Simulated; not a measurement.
Runs of the program on InRh. It takes space group Pm-3m (No. 221, cubic). The conventional cell has a = 3.196 Å, b = 3.196 Å, c = 3.196 Å, α = 90.00°, β = 90.00°, γ = 90.00°. In (site symmetry m-3m) is surrounded by 8 Rh at 2.77 Å. Rh (site symmetry m-3m) is surrounded by 8 In at 2.77 Å.

```csv
task,level,spin,cell,gap on the mesh (eV),pressure (GPa),relaxed volume (Å³/atom)
single point,B3LYP,off,as given,none,9.3,-
relaxation of cell and atoms,PBEsol0,off,relaxed,none,0.0,15.95
single point,PBE0,off,as given,none,1.2,-
relaxation of cell and atoms,PBE0,off,relaxed,none,0.0,(a)
single point,HSE06,"SOC, no magnetisation",as given,none,1.2,-
```

Alike in all rows: potentials or basis built-in PAW; k mesh 4 × 4 × 4; cutoff (eV) 420; smearing fermi-dirac 0.05 eV; the mesh is coarse, so values aren't converged.

Task: Estimate the missing entries.

Result: (a) 16.44.

Caveats: all runs use coarse meshes; the PAW data sets come from PBE, with cores solved anew for the run's functional, which leaves a small shift of forces and pressure; the thresholds are loose for stress (some runs); the plane-wave basis is chosen anew once the cell has moved, so the energies of steps on either side of that aren't comparable (some runs).

A k mesh can miss the band edges, and rows without SOC leave out spin-orbit coupling on In, Rh.

A gap of «none» marks a metal or a gap under the smearing width.

Timing: 5 timed runs behind this (inputs of 2 atoms) took 7.4 to 50 s of wall time each (median 22 s), on 2 threads of various AMD EPYC, Arm Neoverse and Intel Xeon processors, plus one NVIDIA H100 GPU for 3 of the runs. The hosts were shared, so the times are rough. The program was a development build.
